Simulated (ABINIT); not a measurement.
# NbC (Niobocarbide) (Fm-3m) in ABINIT: further runs, part 2 of 2

ABINIT 10.8.3 (patched build). The steps go on from the part before.

**4. Equation of state, PBEsol**

Contents of run.abi:

```
ndtset 7
getwfk -1
scalecart1 3*0.9795861087
scalecart2 3*0.9864848297
scalecart3 3*0.9932883884
scalecart4 3*1.0000000000
scalecart5 3*1.0066227096
scalecart6 3*1.0131594038
scalecart7 3*1.0196128224

pp_dirpath "./"
pseudos "Nb.GGA_PBE-JTH.xml, C.GGA_PBE-JTH.xml"

acell 5.9717819488 5.9717819488 5.9717819488
rprim
     0.0000000000     0.7071067812     0.7071067812
     0.7071067812     0.0000000000     0.7071067812
     0.7071067812     0.7071067812     0.0000000000
ntypat 2
znucl 41 6
natom 2
typat 1 2
xred
     0.0000000000     0.0000000000     0.0000000000
     0.5000000000     0.5000000000     0.5000000000

ecut 15.0
pawecutdg 30.0

kptopt 1
ngkpt 10 10 10
nshiftk 1
shiftk 0.0 0.0 0.0

ixc -116133

nband 13
occopt 3
tsmear 0.05 eV

nstep 100
tolvrs 1.0e-9

iomode 3
prtwf 1
prtden 0
prteig 0
prtebands 0
enunit 2
```

Potentials or basis: JTH PAW PBE v2.0.

Run with:

```console
abinit run.abi > log 2>&1
```

run.abo:

```text
.Version 10.8.3 of ABINIT
 DATASET    1 : space group Fm -3 m (#225); Bravais cF (face-center cubic)
================================================================================
 Values of the parameters that define the memory need for DATASET  1.
     intxc =       0    ionmov =       0      iscf =      17    lmnmax =      18
     lnmax =       6     mgfft =      24  mpssoang =       3    mqgrid =    3001
     natom =       2  nloc_mem =       2    nspden =       1   nspinor =       1
    nsppol =       1      nsym =      48    n1xccc =       1    ntypat =       2
    occopt =       3   xclevel =       2
       mpw =         400          nfft =       13824          nkpt =          47
 PAW method is used; the additional fine FFT grid is defined by:
   mgfftf=        30    nfftf =     27000
================================================================================
================================================================================
[... 71 lines left out ...]
 DATASET    7 : space group Fm -3 m (#225); Bravais cF (face-center cubic)
================================================================================
 Values of the parameters that define the memory need for DATASET  7.
     intxc =       0    ionmov =       0      iscf =      17    lmnmax =      18
     lnmax =       6     mgfft =      24  mpssoang =       3    mqgrid =    3001
     natom =       2  nloc_mem =       2    nspden =       1   nspinor =       1
    nsppol =       1      nsym =      48    n1xccc =       1    ntypat =       2
    occopt =       3   xclevel =       2
       mpw =         459          nfft =       13824          nkpt =          47
 PAW method is used; the additional fine FFT grid is defined by:
   mgfftf=        30    nfftf =     27000
================================================================================
================================================================================

--------------------------------------------------------------------------------
------------- Echo of variables that govern the present computation ------------
--------------------------------------------------------------------------------
 -outvars: echo values of preprocessed input variables --------
            acell      5.9717819488E+00  5.9717819488E+00  5.9717819488E+00 Bohr
              amu      9.29063800E+01  1.20110000E+01
             ecut      1.50000000E+01 Hartree
[... 151 lines left out ...]

   3.40575886E+02                                ecore*ucvol(ha*bohr**3)
--------------------------------------------------------------------------------

================================================================================

--- !BeginCycle
iteration_state: {dtset: 1, }
solver: {iscf: 17, nstep: 100, nline: 4, wfoptalg: 10, }
tolerances: {tolvrs: 1.00E-09, }
...
[... 1301 lines left out ...]
-Cartesian components of stress tensor (GPa)         [Pressure= -2.1299E+01 GPa]
- sigma(1 1)=  2.12986750E+01  sigma(3 2)=  0.00000000E+00
- sigma(2 2)=  2.12986750E+01  sigma(3 1)=  0.00000000E+00
- sigma(3 3)=  2.12986750E+01  sigma(2 1)=  0.00000000E+00

== END DATASET(S) ==============================================================
================================================================================

 -outvars: echo values of variables after computation  --------
            acell      5.9717819488E+00  5.9717819488E+00  5.9717819488E+00 Bohr
           etotal1    -6.3298410451E+01
           etotal2    -6.3299764529E+01
           etotal3    -6.3300353179E+01
           etotal4    -6.3300248167E+01
           etotal5    -6.3299521206E+01
           etotal6    -6.3298235416E+01
           etotal7    -6.3296436654E+01
            fcart1    -0.0000000000E+00 -0.0000000000E+00 -0.0000000000E+00
                      -0.0000000000E+00 -0.0000000000E+00 -0.0000000000E+00
            fcart2    -0.0000000000E+00 -0.0000000000E+00 -0.0000000000E+00
                      -0.0000000000E+00 -0.0000000000E+00 -0.0000000000E+00
            fcart3    -0.0000000000E+00 -0.0000000000E+00 -0.0000000000E+00
                      -0.0000000000E+00 -0.0000000000E+00 -0.0000000000E+00
            fcart4    -0.0000000000E+00 -0.0000000000E+00 -0.0000000000E+00
                      -0.0000000000E+00 -0.0000000000E+00 -0.0000000000E+00
            fcart5    -0.0000000000E+00 -0.0000000000E+00 -0.0000000000E+00
                      -0.0000000000E+00 -0.0000000000E+00 -0.0000000000E+00
[... 38 lines left out ...]
                       0.0000000000E+00  0.0000000000E+00  0.0000000000E+00
           xangst1     0.0000000000E+00  0.0000000000E+00  0.0000000000E+00
                       2.1889341377E+00  2.1889341377E+00  2.1889341377E+00
           xangst2     0.0000000000E+00  0.0000000000E+00  0.0000000000E+00
                       2.2043496747E+00  2.2043496747E+00  2.2043496747E+00
           xangst3     0.0000000000E+00  0.0000000000E+00  0.0000000000E+00
                       2.2195525668E+00  2.2195525668E+00  2.2195525668E+00
           xangst4     0.0000000000E+00  0.0000000000E+00  0.0000000000E+00
                       2.2345499985E+00  2.2345499985E+00  2.2345499985E+00
           xangst5     0.0000000000E+00  0.0000000000E+00  0.0000000000E+00
                       2.2493487742E+00  2.2493487742E+00  2.2493487742E+00
           xangst6     0.0000000000E+00  0.0000000000E+00  0.0000000000E+00
                       2.2639553443E+00  2.2639553443E+00  2.2639553443E+00
           xangst7     0.0000000000E+00  0.0000000000E+00  0.0000000000E+00
                       2.2783758308E+00  2.2783758308E+00  2.2783758308E+00
             xred      0.0000000000E+00  0.0000000000E+00  0.0000000000E+00
                       5.0000000000E-01  5.0000000000E-01  5.0000000000E-01
 Calculation completed.
```

Hardware: 1 thread of Arm Neoverse V1, shared host.

Results:

* Equilibrium volume: 11.01 Å³/atom
* Bulk modulus: 321 GPa
* Pressure derivative of the bulk modulus: 4.1

Energy against volume, from the lowest point:
```tsv
volume (Å³/atom)	energy (meV/atom)
10.488	26.43
10.711	8.01
10.934	0.00
11.158	1.43
11.381	11.32
11.604	28.81
11.827	53.29
```

Caveat: the cutoff is too short for stress, so the log's stress isn't used; pressures at fixed basis lie under the slope of the energies; the PAW data sets were made with another functional, which shifts forces and pressure a little.

**5. Equation of state, SOGGA**

Edit run.abi of step 4 so:

```diff
@@ -1 +1,2 @@
+# Datasets: one volume each
 ndtset 7
@@ -10,2 +11,3 @@
 
+# Pseudopotentials
 pp_dirpath "./"
@@ -13,3 +15,4 @@
 
-acell 5.9717819488 5.9717819488 5.9717819488
+# Structure
+acell 3.1601309158 3.1601309158 3.1601309158 Angstrom
 rprim
@@ -26,5 +29,7 @@
 
-ecut 15.0
-pawecutdg 30.0
+# Plane-wave basis
+ecut 20.0
+pawecutdg 40.0
 
+# k points
 kptopt 1
@@ -34,8 +39,11 @@
 
-ixc -116133
+# Exchange and correlation
+ixc -150130
 
+# Bands and occupations
 nband 13
 occopt 3
-tsmear 0.05 eV
+tsmear 0.00183747
 
+# SCF cycle
 nstep 100
@@ -43,2 +51,3 @@
 
+# Output
 iomode 3
@@ -48,2 +57 @@
 prtebands 0
-enunit 2
```

Run with:

```console
abinit run.abi > log 2>&1
```

Results (log left out):

```
Equilibrium volume                      : 10.93 Å³/atom
Bulk modulus                            : 327 GPa
Pressure derivative of the bulk modulus : 4.3
```

Energy against volume, from the lowest point:
```csv
volume (Å³/atom),energy (meV/atom)
10.488,19.30
10.711,4.54
10.934,0.00
11.158,4.90
11.381,17.91
11.604,38.57
11.827,65.85
```

Caveat: pressures at fixed basis lie under the slope of the energies; the PAW data sets were made with another functional, which shifts forces and pressure a little.

**6. Band structure, LDA**

Contents of run.abi:

```
# Datasets: ground state, then fixed potential
ndtset 2

# Pseudopotentials
pp_dirpath "./"
pseudos "Nb.upf, C.upf"

# Structure
acell 3*1.0 Angstrom
rprim
     0.0000000000     2.2345500000     2.2345500000
     2.2345500000     0.0000000000     2.2345500000
     2.2345500000     2.2345500000     0.0000000000
ntypat 2
znucl 41 6
natom 2
typat 1 2
xred
     0.0000000000     0.0000000000     0.0000000000
     0.5000000000     0.5000000000     0.5000000000

# Plane-wave basis
ecut 41.0

# Exchange and correlation
ixc 7

# Bands and occupations
occopt 3
tsmear 0.05 eV

# SCF cycle
nstep 100

# Output
iomode 3
prtwf 0
prteig 0
prtebands 0
enunit 1
prtden1 1

# Dataset 1
kptopt1 1
ngkpt1 10 10 10
nshiftk1 1
shiftk1 0.0 0.0 0.0
nband1 13
tolvrs1 1.0e-10

# Dataset 2: bands along G-X-W-K-G-L-U-W-L-K
iscf2 -2
getden2 1
nband2 17
nbdbuf2 2
tolwfr2 1.0e-12
kptopt2 -9
ndivsm2 8
prteig2 1
prtvol2 -3
kptbounds2
     0.0000000000     0.0000000000     0.0000000000
     0.5000000000     0.0000000000     0.5000000000
     0.5000000000     0.2500000000     0.7500000000
     0.3750000000     0.3750000000     0.7500000000
     0.0000000000     0.0000000000     0.0000000000
     0.5000000000     0.5000000000     0.5000000000
     0.6250000000     0.2500000000     0.6250000000
     0.5000000000     0.2500000000     0.7500000000
     0.5000000000     0.5000000000     0.5000000000
     0.3750000000     0.3750000000     0.7500000000
```

Potentials or basis: PseudoDojo NC SR LDA v0.4 stringent.

Run with:

```console
abinit run.abi > log 2>&1
```

The run converged. Its results:

- Free energy: -1861.9421 eV
- Pressure: -8.7 GPa
- Band gap on the k mesh: none (metal or under the smearing width)
- Valence electrons inside the program's atomic spheres: Nb 9.41; C 3.99

Levels at the corners of the path, in eV from the Fermi level:
```csv
point,band 5,band 6,band 7,band 8,band 9,band 10,band 11,band 12
Γ,-13.23,-1.27,-1.27,-1.27,-0.13,-0.13,-0.13,0.42
X,-11.88,-4.13,-3.75,-1.22,-1.22,2.07,3.29,3.29
W,-11.05,-4.57,-4.30,-4.30,1.60,1.60,3.30,5.26
K,-11.14,-5.08,-4.12,-3.42,-0.24,2.54,3.48,5.66
Γ,-13.23,-1.27,-1.27,-1.27,-0.13,-0.13,-0.13,0.42
L,-9.49,-7.50,-5.06,-5.06,2.19,2.19,3.61,5.93
U,-11.14,-5.08,-4.12,-3.42,-0.24,2.54,3.48,5.66
W,-11.05,-4.57,-4.30,-4.30,1.60,1.60,3.30,5.26
L,-9.49,-7.50,-5.06,-5.06,2.19,2.19,3.61,5.93
K,-11.14,-5.08,-4.12,-3.42,-0.24,2.54,3.48,5.66
```

**7. Overview**

```tsv
task	level	potentials or basis	cutoff (eV)	fine-grid cutoff	gap on the mesh (eV)	pressure (GPa)	V0 of scaled cells (Å³/atom)	B0 (GPa)
equation of state	HCTH407	JTH PAW PBE v2.0	544	1088.46 eV	-	-	10.97	300
band structure	PBE	JTH PAW PBE v2.0	544	1088.46 eV	none	2.5	-	-
equation of state	PBEsol	JTH PAW PBE v2.0	408	816.342 eV	-	-	11.01	321
equation of state	SOGGA	JTH PAW PBE v2.0	544	1088.46 eV	-	-	10.93	327
band structure	LDA	PseudoDojo NC SR LDA v0.4 stringent	1116	-	none	-8.7	-	-
```

Alike in all rows: no spin polarisation; cell as given; k mesh 10 × 10 × 10; smearing fermi-dirac 0.05 eV.

Caveats: pressures at fixed basis lie under the slope of the energies (some runs); the PAW data sets were made with another functional, which shifts forces and pressure a little (some runs).

Total energies depend on the potentials used, so only differences within one code and one set of settings carry meaning.
